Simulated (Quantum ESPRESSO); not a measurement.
## In2Pt (Damiaoite) under changes of volume

One of the cells (21.479 Å³/atom); the others are scaled copies at fixed shape and fractional positions:

```
Pt In
1.0
     0.00000    3.18200    3.18200
     3.18200    0.00000    3.18200
     3.18200    3.18200    0.00000
Pt In
1 2
Direct
  0.00000 0.00000 0.00000
  0.75000 0.75000 0.75000
  0.25000 0.25000 0.25000
```

| Item | Value |
| --- | --- |
| Program | Quantum ESPRESSO 7.5 |
| Functional | PBE |
| Dispersion | D3(BJ) |
| Potentials or basis | PseudoDojo 0.4.1 SR PBE standard |
| Cutoff | 1143 eV |
| Density cutoff | 4572 eV |
| k mesh | 7 × 7 × 7 |
| Occupations | fermi-dirac, width 0.05 eV |
| Spin | no spin polarisation |

```csv
volume (Å³/atom),energy over the lowest point (meV/atom),pressure (GPa)
20.190,56.88,11.0
20.620,31.57,7.8
21.049,?,?
21.479,3.98,2.5
21.908,0.00,0.4
22.338,1.60,-1.6
22.767,8.09,-3.3
```

Question: What does the run at 21.049 Å³/atom give?

Answer: Energy over the lowest point 14.24 meV/atom; pressure 5.0 GPa.

Worked out: A Birch-Murnaghan fit of order 3 (a polynomial in V^(-2/3)) to the other rows has its minimum at 21.99 Å³/atom with B0 = V·E''(V) = 104 GPa and B' = 5.1. It gives 14.26 meV/atom at 21.049 Å³/atom, against the run's 14.24, and -dE/dV = 5.1 GPa, against 5.0.

Energies are extrapolated to zero smearing.

Caveats: pairwise dispersion overbinds metals, which lowers pressure and volume.

Time and hardware: 7 timed runs behind this (PBE+D3(BJ) single point; inputs of 3 atoms) took 67 to 88 s of wall time each (median 72 s), on one thread of Arm Neoverse V1. Launch command: `OMP_NUM_THREADS=1 pw.x -in pw.in > pw.out`. The hosts were shared with other jobs.
